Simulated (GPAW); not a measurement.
# NbRu (Pm-3m) in GPAW: settings compared

The runs below take NbRu through relaxation of cell and atoms, with PBEsol+D3, PBEsol+D3(BJ), PBEsol+D3(BJ)+ATM, PBEsol+D4.

Program: GPAW 26.7.0. These are calculated values, not measurements. Logs are shortened: lines on timing, memory, paths and dates and some standing lists are left out, and cuts for length are marked. The log counts tension as positive stress, the text compression.

### 1 The crystal as given

Symmetry: Pm-3m, No. 221, cubic system. The conventional cell has a = 3.184 Å, b = 3.184 Å, c = 3.184 Å, α = 90.00°, β = 90.00°, γ = 90.00°. Around Ru (site symmetry m-3m) lie 8 Nb at 2.76 Å. Nb (site symmetry m-3m) has 8 Ru at 2.76 Å as nearest neighbours.

### 2 Relaxation of cell and atoms, PBEsol+D3

File run.py:

```python
from ase import Atoms
from ase.calculators.mixing import SumCalculator
from ase.filters import FrechetCellFilter
from ase.io import write
from ase.optimize import BFGS
from dftd3.ase import DFTD3
from gpaw import GPAW, PW, setup_paths

setup_paths.insert(0, '.')

atoms = Atoms(['Ru', 'Nb'],
              cell=[[3.184, 0.0, 0.0],
                    [0.0, 3.184, 0.0],
                    [0.0, 0.0, 3.184]],
              scaled_positions=[[0.5, 0.5, 0.5],
                                [0.0, 0.0, 0.0]],
              pbc=True)

calc = GPAW(mode=PW(600),
            xc='PBEsol',
            kpts={'size': (8, 8, 8), 'gamma': True},
            occupations={'name': 'fermi-dirac', 'width': 0.05},
            nbands=28,
            convergence={'density': 1e-05, 'forces': 0.0001},
            maxiter=150,
            txt='gpaw.txt')
atoms.calc = SumCalculator([calc, DFTD3(method='pbesol', damping='d3zero')])
opt = BFGS(FrechetCellFilter(atoms), trajectory='relax.traj', logfile='-')
done = opt.run(fmax=0.02, steps=60)
calc.write('gs.gpw')
write('result.traj', atoms)
print('Converged:', done)
print('Cell:', atoms.cell.cellpar().round(4))
print('Volume:', round(atoms.get_volume(), 4))
print(atoms.get_scaled_positions().round(5))
```

Potentials or basis: PAW data sets generated in the run's folder for this functional, pw.

Command:

```sh
gpaw-setup -f PBEsol Nb Ru
OMP_NUM_THREADS=1 python run.py
```

gpaw.txt:

```text
__  _  _
 | _ |_)|_||  |
 |__||  | ||/\| - 26.7.0

Input parameters:
  mode=PW(ecut=600.0),
  convergence={'density': 1e-05, 'forces': 0.0001},
  kpts=MonkhorstPack(size=(8, 8, 8), gamma=True),
  maxiter=150,
  nbands=28,
  occupations=Occupations(name='fermi-dirac', width=0.05),
  xc=XC(name='PBEsol')

Diagonalizing LCAO Hamiltonian
Converting LCAO to pw mode
   .-------.
  /|       |
 * |       |
 | |  Ru   |
 | .-------.
 |/       /
 Nb------*

Atoms  # Å, Bohr magnetons
|   | symbol |        x |        y |        z |    initial magnetic moments |
|---|--------|----------|----------|----------|-----------------------------|
| 0 |     Ru | 1.592000 | 1.592000 | 1.592000 | ( 0.0000,  0.0000,  0.0000) |
| 1 |     Nb | 0.000000 | 0.000000 | 0.000000 | ( 0.0000,  0.0000,  0.0000) |

Unit cell  # Å
| periodic |        x |        y |        z |  lengths |    angles |
|----------|----------|----------|----------|----------|-----------|
|      yes | 3.184000 | 0.000000 | 0.000000 | 3.184000 | 90.000000 |
|      yes | 0.000000 | 3.184000 | 0.000000 | 3.184000 | 90.000000 |
|      yes | 0.000000 | 0.000000 | 3.184000 | 3.184000 | 90.000000 |
[... 188 lines left out ...]
SCF iterations
|iter     | |      energy | eigst |  dens |force |
|---------|-|-------------|-------|-------|------|
|iter:   1| |  -23.314876 | +0.14 |       |      |
|iter:   2| |  -23.028935 | -2.55 | -1.03 |      |
|iter:   3| |  -21.812426 | -1.47 | -1.07 |      |
|iter:   4| |  -22.579961 | -1.98 | -1.52 |      |
|iter:   5| |  -21.723876 | -2.35 | -1.14 |      |
|iter:   6| |  -21.722179 | -3.97 | -2.09 |      |
|iter:   7| |  -21.720297c| -4.48 | -2.27 |      |
|iter:   8| |  -21.720309c| -5.91 | -3.17 |      |
|iter:   9| |  -21.720311c| -7.12 | -3.86 |      |
|iter:  10| |  -21.720311c| -8.40c| -5.06c|      |
|iter:  11| |  -21.720311c| -9.20c| -5.55c|-25.43c|

Converged in 11 steps
Energy contributions relative to reference atoms: (reference = -227030.650744)

Energy contributions:
  Kinetic:         -10.754985
  Coulomb:           1.147274
  Zero:             -0.267895
  External:          0.000000
  Xc:              -11.828763
  Entropy:          -0.031885
  Spinorbit:         0.000000
  ----------------------------
  Free energy:     -21.736254
  Extrapolated:    -21.720311
[... 28 lines left out ...]
No gap
No difference between direct/indirect transitions

Stress tensor  # eV/Ang^3
|        x |        y |        z |
|----------|----------|----------|
| 0.063882 | 0.000000 | 0.000000 |
| 0.000000 | 0.063882 | 0.000000 |
| 0.000000 | 0.000000 | 0.063882 |

Forces  # eV/Ang
|       x |        y |       z |
[... 297 lines left out ...]
| periodic |        x |         y |        z |  lengths |    angles |
|----------|----------|-----------|----------|----------|-----------|
|      yes | 3.109196 | -0.000000 | 0.000000 | 3.109196 | 90.000000 |
|      yes | 0.000000 |  3.109196 | 0.000000 | 3.109196 | 90.000000 |
|      yes | 0.000000 |  0.000000 | 3.109196 | 3.109196 | 90.000000 |

Number of symmetries: 48
Symmetry operations  # r_c * U_cc + t_c -> r_c
|    | kind |            matrix            |
|----|------|------------------------------|
|  0 |  E   |  1, 0, 0,  0, 1, 0,  0, 0, 1 |
|  1 |  σ   |  1, 0, 0,  0, 1, 0,  0, 0,-1 |
|  2 |  σ   |  1, 0, 0,  0, 0, 1,  0, 1, 0 |
|  3 |  C4  |  1, 0, 0,  0, 0, 1,  0,-1, 0 |
|  4 |  C4  |  1, 0, 0,  0, 0,-1,  0, 1, 0 |
|  5 |  σ   |  1, 0, 0,  0, 0,-1,  0,-1, 0 |
|  6 |  σ   |  1, 0, 0,  0,-1, 0,  0, 0, 1 |
|  7 |  C2  |  1, 0, 0,  0,-1, 0,  0, 0,-1 |
|  8 |  σ   |  0, 1, 0,  1, 0, 0,  0, 0, 1 |
[... 174 lines left out ...]
SCF iterations
|iter     | |      energy | eigst |  dens |force |
|---------|-|-------------|-------|-------|------|
|iter:   1| |  -21.883019 | -1.09 |       |      |
|iter:   2| |  -21.824003 | -3.65 | -1.55 |      |
|iter:   3| |  -21.763355 | -3.36 | -1.67 |      |
|iter:   4| |  -21.744757 | -3.36 | -2.00 |      |
|iter:   5| |  -21.746758 | -4.77 | -2.66 |      |
|iter:   6| |  -21.749093c| -4.94 | -2.79 |      |
|iter:   7| |  -21.749106c| -6.72 | -3.91 |      |
|iter:   8| |  -21.749110c| -7.71c| -3.91 |      |
|iter:   9| |  -21.749110c| -8.21c| -4.75 |      |
|iter:  10| |  -21.749110c| -8.18c| -4.95 |      |
|iter:  11| |  -21.749110c| -9.46c| -6.67c|      |
|iter:  12| |  -21.749110c|-10.31c| -6.97c|-25.42c|

Converged in 12 steps
Energy contributions relative to reference atoms: (reference = -227030.650744)

Energy contributions:
  Kinetic:           1.909091
  Coulomb:          -8.895651
  Zero:             -0.322065
  External:          0.000000
  Xc:              -14.425888
  Entropy:          -0.029194
  Spinorbit:         0.000000
  ----------------------------
  Free energy:     -21.763708
  Extrapolated:    -21.749110
[... 28 lines left out ...]
No gap
No difference between direct/indirect transitions

Stress tensor  # eV/Ang^3
|         x |         y |         z |
|-----------|-----------|-----------|
| -0.043779 | -0.000000 |  0.000000 |
| -0.000000 | -0.043779 |  0.000000 |
|  0.000000 |  0.000000 | -0.043779 |

Forces  # eV/Ang
|        x |       y |       z |
|----------|---------|---------|
| -0.00000 | 0.00000 | 0.00000 |  # Ru   0
| -0.00000 | 0.00000 | 0.00000 |  # Nb   1

Interpolating wave functions to new cell

            Ru

       Nb

Atoms  # Å, Bohr magnetons
|   | symbol |         x |         y |        z |    initial magnetic moments |
|---|--------|-----------|-----------|----------|-----------------------------|
| 0 |     Ru |  1.556163 |  1.556163 | 1.556163 | ( 0.0000,  0.0000,  0.0000) |
| 1 |     Nb | -0.000000 | -0.000000 | 0.000000 | ( 0.0000,  0.0000,  0.0000) |

Unit cell  # Å
| periodic |        x |        y |        z |  lengths |    angles |
|----------|----------|----------|----------|----------|-----------|
|      yes | 3.112326 | 0.000000 | 0.000000 | 3.112326 | 90.000000 |
|      yes | 0.000000 | 3.112326 | 0.000000 | 3.112326 | 90.000000 |
|      yes | 0.000000 | 0.000000 | 3.112326 | 3.112326 | 90.000000 |
[... 188 lines left out ...]
SCF iterations
|iter     | |      energy | eigst |  dens |force |
|---------|-|-------------|-------|-------|------|
|iter:   1| |  -21.753661 | -3.04 |       |      |
|iter:   2| |  -21.753302 | -5.82 | -2.65 |      |
|iter:   3| |  -21.752979c| -5.65 | -2.78 |      |
|iter:   4| |  -21.752838c| -5.50 | -3.07 |      |
|iter:   5| |  -21.752851c| -7.08 | -3.77 |      |
|iter:   6| |  -21.752863c| -7.14 | -3.88 |      |
|iter:   7| |  -21.752863c| -7.75c| -5.03c|      |
|iter:   8| |  -21.752863c| -8.38c| -5.05c|-24.55c|

Converged in 8 steps
Energy contributions relative to reference atoms: (reference = -227030.650744)

Energy contributions:
  Kinetic:           1.330777
  Coulomb:          -8.438057
  Zero:             -0.319864
  External:          0.000000
  Xc:              -14.311053
  Entropy:          -0.029330
  Spinorbit:         0.000000
  ----------------------------
  Free energy:     -21.767528
  Extrapolated:    -21.752863
[... 28 lines left out ...]
No gap
No difference between direct/indirect transitions

Stress tensor  # eV/Ang^3
|         x |         y |         z |
|-----------|-----------|-----------|
| -0.038541 |  0.000000 |  0.000000 |
|  0.000000 | -0.038541 |  0.000000 |
|  0.000000 |  0.000000 | -0.038541 |

Forces  # eV/Ang
|       x |        y |        z |
|---------|----------|----------|
| 0.00000 |  0.00000 | -0.00000 |  # Ru   0
| 0.00000 | -0.00000 | -0.00000 |  # Nb   1

# Writing to gs.gpw (mode='')
```

Wall time 82 s (1 thread of Arm Neoverse V1, shared host); peak memory 0.23 GiB.

What came out:

```yaml
Free_energy: -22.6852 eV
Relaxed_volume: 15.07 Å³/atom
Relaxed_cell: a = 3.112 Å, b = 3.112 Å, c = 3.112 Å, α = 90.00°, β = 90.00°, γ = 90.00°
Space_group_after_relaxing_to_0.05_Å: Pm-3m (No. 221)
Energy_gained_by_relaxing: 54.1 meV/atom
Ionic_steps: 4
Pressure_after_relaxing: 0.0 GPa
Band_gap_on_the_k_mesh: none (metal or under the smearing width)
Dispersion_energy_per_atom: -0.459 eV
```

The path:
```csv
step,energy change (eV),largest force (eV/Å),pressure (GPa),volume (Å³)
1,0.0000,0.0000,-15.43,32.28
2,-0.0792,0.0000,-8.50,31.22
3,-0.1080,0.0000,0.76,30.06
4,-0.1083,0.0000,-0.03,30.15
```

Final structure:
```
CELL_PARAMETERS angstrom
3.11233 0.00000 0.00000
0.00000 3.11233 0.00000
0.00000 0.00000 3.11233
ATOMIC_POSITIONS crystal
Ru 0.50000 0.50000 0.50000
Nb 0.00000 0.00000 0.00000
```

Caveat: the real-space grid changes only in steps as the cell moves; pairwise dispersion overbinds metals, which lowers pressure and volume.

### 3 Relaxation of cell and atoms, PBEsol+D3(BJ)

run.py: that of step 2 with these lines changed.

```diff
@@ -26,3 +26,3 @@
             txt='gpaw.txt')
-atoms.calc = SumCalculator([calc, DFTD3(method='pbesol', damping='d3zero')])
+atoms.calc = SumCalculator([calc, DFTD3(method='pbesol', damping='d3bj')])
 opt = BFGS(FrechetCellFilter(atoms), trajectory='relax.traj', logfile='-')
```

Potentials or basis: PAW data sets generated in the run's folder for this functional, pw.

Command:

```sh
gpaw-setup -f PBEsol Nb Ru
OMP_NUM_THREADS=1 python run.py
```

Run time: 81 s. Hardware: 1 thread of Arm Neoverse V1, shared host; peak memory 0.23 GiB.

Results (log left out):

```
Free energy                            : -23.1705 eV
Relaxed volume                         : 15.00 Å³/atom
Relaxed cell                           : a = 3.107 Å, b = 3.107 Å, c = 3.107 Å, α = 90.00°, β = 90.00°, γ = 90.00°
Space group after relaxing (to 0.05 Å) : Pm-3m (No. 221)
Energy gained by relaxing              : 63.3 meV/atom
Ionic steps                            : 4
Pressure after relaxing                : 0.0 GPa
Band gap on the k mesh                 : none (metal or under the smearing width)
Dispersion energy per atom             : -0.705 eV
```

Step by step:
```
step  energy change (eV)  largest force (eV/Å)  pressure (GPa)  volume (Å³)
   1              0.0000                0.0000          -16.79        32.28
   2             -0.0935                0.0000           -9.17        31.13
   3             -0.1263                0.0000            0.87        29.90
   4             -0.1265                0.0000           -0.04        30.00
```

Final structure:
```
Ru Nb
1.0
     3.10728    0.00000    0.00000
     0.00000    3.10728    0.00000
     0.00000    0.00000    3.10728
Ru Nb
1 1
Direct
  0.50000 0.50000 0.50000
  0.00000 0.00000 0.00000
```

Levels at points of the mesh, in eV from the Fermi level:
| k point | band 10 | band 11 | band 12 | band 13 | band 14 | band 15 | band 16 | band 17 | band 18 | band 19 |
| --- | --- | --- | --- | --- | --- | --- | --- | --- | --- | --- |
| (0.00, 0.00, 0.00) | -6.22 | -6.22 | -2.47 | -2.47 | -2.47 | 0.86 | 0.86 | 3.73 | 3.73 | 3.73 |
| (0.50, 0.00, 0.00) | -4.25 | -4.15 | -2.64 | -2.36 | -2.36 | -1.38 | -0.31 | -0.31 | 1.16 | 1.82 |
| (0.50, 0.50, 0.00) | -5.93 | -4.28 | -4.28 | -0.28 | 0.11 | 1.22 | 1.22 | 1.44 | 3.50 | 4.16 |
| (0.50, 0.50, 0.50) | -3.63 | -3.63 | -3.10 | -3.10 | -3.10 | -0.19 | -0.19 | 3.67 | 3.67 | 7.54 |

Caveat: the real-space grid changes only in steps as the cell moves; pairwise dispersion overbinds metals, which lowers pressure and volume.

### 4 Relaxation of cell and atoms, PBEsol+D3(BJ)+ATM

run.py: that of step 3 with these lines changed.

```diff
@@ -26,3 +26,3 @@
             txt='gpaw.txt')
-atoms.calc = SumCalculator([calc, DFTD3(method='pbesol', damping='d3bj')])
+atoms.calc = SumCalculator([calc, DFTD3(damping='d3bj', params_tweaks=dict(method='pbesol', atm=True))])
 opt = BFGS(FrechetCellFilter(atoms), trajectory='relax.traj', logfile='-')
```

Command:

```sh
gpaw-setup -f PBEsol Nb Ru
OMP_NUM_THREADS=1 python run.py
```

Run time: 83 s. Hardware: 1 thread of Arm Neoverse V1, shared host; peak memory 0.23 GiB.

It converged, with:

```
Free energy                            : -23.0096 eV
Relaxed volume                         : 15.10 Å³/atom
Relaxed cell                           : a = 3.114 Å, b = 3.114 Å, c = 3.114 Å, α = 90.00°, β = 90.00°, γ = 90.00°
Space group after relaxing (to 0.05 Å) : Pm-3m (No. 221)
Energy gained by relaxing              : 52.8 meV/atom
Ionic steps                            : 4
Pressure after relaxing                : 0.0 GPa
Band gap on the k mesh                 : none (metal or under the smearing width)
Dispersion energy per atom             : -0.620 eV
```

Step by step:
| step | energy change (eV) | largest force (eV/Å) | pressure (GPa) | volume (Å³) |
| --- | --- | --- | --- | --- |
| 1 | 0.0000 | 0.0000 | -15.42 | 32.28 |
| 2 | -0.0784 | 0.0000 | -8.32 | 31.22 |
| 3 | -0.1054 | 0.0000 | 0.71 | 30.11 |
| 4 | -0.1056 | 0.0000 | -0.03 | 30.19 |

Final structure:
```xyz
2
Lattice="3.1138 0.0000 0.0000 0.0000 3.1138 0.0000 0.0000 0.0000 3.1138" Properties=species:S:1:pos:R:3 pbc="T T T"
Ru    1.5569    1.5569    1.5569
Nb    0.0000    0.0000    0.0000
```

Levels at points of the mesh, in eV from the Fermi level:
| k point | band 10 | band 11 | band 12 | band 13 | band 14 | band 15 | band 16 | band 17 | band 18 | band 19 |
| --- | --- | --- | --- | --- | --- | --- | --- | --- | --- | --- |
| (0.00, 0.00, 0.00) | -6.17 | -6.17 | -2.45 | -2.45 | -2.45 | 0.86 | 0.86 | 3.70 | 3.70 | 3.70 |
| (0.50, 0.00, 0.00) | -4.24 | -4.10 | -2.61 | -2.34 | -2.34 | -1.37 | -0.30 | -0.30 | 1.15 | 1.81 |
| (0.50, 0.50, 0.00) | -5.89 | -4.24 | -4.24 | -0.28 | 0.11 | 1.20 | 1.20 | 1.43 | 3.47 | 4.12 |
| (0.50, 0.50, 0.50) | -3.61 | -3.61 | -3.08 | -3.08 | -3.08 | -0.19 | -0.19 | 3.63 | 3.63 | 7.49 |

Caveat: the real-space grid changes only in steps as the cell moves; pairwise dispersion overbinds metals, which lowers pressure and volume.

### 5 Relaxation of cell and atoms, PBEsol+D4

run.py: that of step 4 with these lines changed.

```diff
@@ -5,3 +5,3 @@
 from ase.optimize import BFGS
-from dftd3.ase import DFTD3
+from dftd4.ase import DFTD4
 from gpaw import GPAW, PW, setup_paths
@@ -26,3 +26,3 @@
             txt='gpaw.txt')
-atoms.calc = SumCalculator([calc, DFTD3(damping='d3bj', params_tweaks=dict(method='pbesol', atm=True))])
+atoms.calc = SumCalculator([calc, DFTD4(method='pbesol')])
 opt = BFGS(FrechetCellFilter(atoms), trajectory='relax.traj', logfile='-')
```

Command:

```sh
gpaw-setup -f PBEsol Nb Ru
OMP_NUM_THREADS=1 python run.py
```

Run time: 83 s. Hardware: 1 thread of Arm Neoverse V1, shared host; peak memory 0.23 GiB.

The run converged. Its results:

| Quantity | Value |
| --- | --- |
| Free energy | -22.2790 eV |
| Relaxed volume | 15.29 Å³/atom |
| Relaxed cell | a = 3.127 Å, b = 3.127 Å, c = 3.127 Å, α = 90.00°, β = 90.00°, γ = 90.00° |
| Space group after relaxing (to 0.05 Å) | Pm-3m (No. 221) |
| Energy gained by relaxing | 34.3 meV/atom |
| Ionic steps | 4 |
| Pressure after relaxing | 0.0 GPa |
| Band gap on the k mesh | none (metal or under the smearing width) |
| Dispersion energy per atom | -0.250 eV |

The path:
```csv
step,energy change (eV),largest force (eV/Å),pressure (GPa),volume (Å³)
1,0.0000,0.0000,-12.44,32.28
2,-0.0510,0.0000,-6.67,31.42
3,-0.0686,0.0000,0.45,30.52
4,-0.0687,0.0000,-0.01,30.57
```

Final structure:
```yaml
crystal:
  lattice:
    - [3.12685, 0.00000, 0.00000]
    - [0.00000, 3.12685, 0.00000]
    - [0.00000, 0.00000, 3.12685]
  atoms:
    - { symbol: Ru, position: [0.50000, 0.50000, 0.50000] }
    - { symbol: Nb, position: [0.00000, 0.00000, 0.00000] }
```

Levels at points of the mesh, in eV from the Fermi level:
```tsv
k point	band 11	band 12	band 13	band 14	band 15	band 16	band 17	band 18
(0.00, 0.00, 0.00)	-6.06	-2.41	-2.41	-2.41	0.85	0.85	3.63	3.63
(0.50, 0.00, 0.00)	-4.02	-2.55	-2.30	-2.30	-1.35	-0.29	-0.29	1.11
(0.50, 0.50, 0.00)	-4.17	-4.17	-0.28	0.10	1.16	1.16	1.41	3.42
(0.50, 0.50, 0.50)	-3.57	-3.03	-3.03	-3.03	-0.19	-0.19	3.57	3.57
```

Caveat: the real-space grid changes only in steps as the cell moves; pairwise dispersion overbinds metals, which lowers pressure and volume.

### 6 The runs side by side

```tsv
level	gap on the mesh (eV)	pressure (GPa)	relaxed volume (Å³/atom)
PBEsol+D3	none	0.0	15.07
PBEsol+D3(BJ)	none	0.0	15.00
PBEsol+D3(BJ)+ATM	none	0.0	15.10
PBEsol+D4	none	0.0	15.29
```

Alike in all rows: task relaxation of cell and atoms; potentials or basis PAW data sets generated in the run's folder for this functional, pw; no spin polarisation; cell relaxed; k mesh 8 × 8 × 8; cutoff (eV) 600; smearing fermi-dirac 0.05 eV.

Caveats: the real-space grid changes only in steps as the cell moves; pairwise dispersion overbinds metals, which lowers pressure and volume.

Absolute energies hang on the potentials; compare differences alone.
